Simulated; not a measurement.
Suppose Hf₂Si takes space group P6mm (No. 183), with Hf on 2b; Si on 1a.

Level of theory: DFT PBE, scalar-relativistic, plane waves, PAW. Cutoff 420 eV, Γ-centred mesh, Gaussian smearing, no spin polarisation.

Energies over the elements count from the elements' standard structures at the same level, with no fitted energy shifts.

Task: Give the relaxed lattice parameters and positions.

Result:

Space group P6mm (No. 183). a = 4.777 Å, b = 4.777 Å, c = 2.922 Å, α = 90.00°, β = 90.00°, γ = 120.00°
| atom | site | symmetry | x | y | z |
| --- | --- | --- | --- | --- | --- |
| Hf | 2b | 3m. | 0.3333 | 0.6667 | 0.3214 |
| Si | 1a | 6mm | 0.0000 | 0.0000 | 0.6360 |

Hf is surrounded by 5 Hf at 2.76–2.92 Å, 3 Si at 2.91 Å and 3 Si at 3.41 Å; Si has 6 Hf at 2.91 Å, 2 Si at 2.92 Å and 6 Hf at 3.41 Å. Another local minimum with the same sites may exist.

Task: And its energy and gap?

Result: The energy over the elements is +0.23 eV/atom and the gap on the 12×12×16 mesh of the 3-atom cell is 0 eV (a metal). It can't be a ground state, since the elements alone are lower.

The last run used Gaussian smearing of 0.10 eV. Spin–orbit coupling, which can matter for Hf, is left out. A structure relaxed within its symmetry needn't be a true minimum. Another cell of Hf2Si relaxed alike, in I4/mcm (a Materials Project cell), lies 0.97 eV/atom lower, so this cell isn't the stable form at this level.

Wall time of the runs, where recorded: PBE single point (3 atoms), 1.5 s; PBE cell relaxation (4 runs, 3 to 6 atoms), 8.9 to 73 s each. They ran on one thread of AMD EPYC 9R45 (Zen 5). Launch command: `dft run input.yaml --threads 1 --pin off --max-ram 2560MiB --backend cpu --events-out ev --progress --plain --runs-dir out`. Each time covers all that its run computed. The hosts were shared, and the program was a development build.
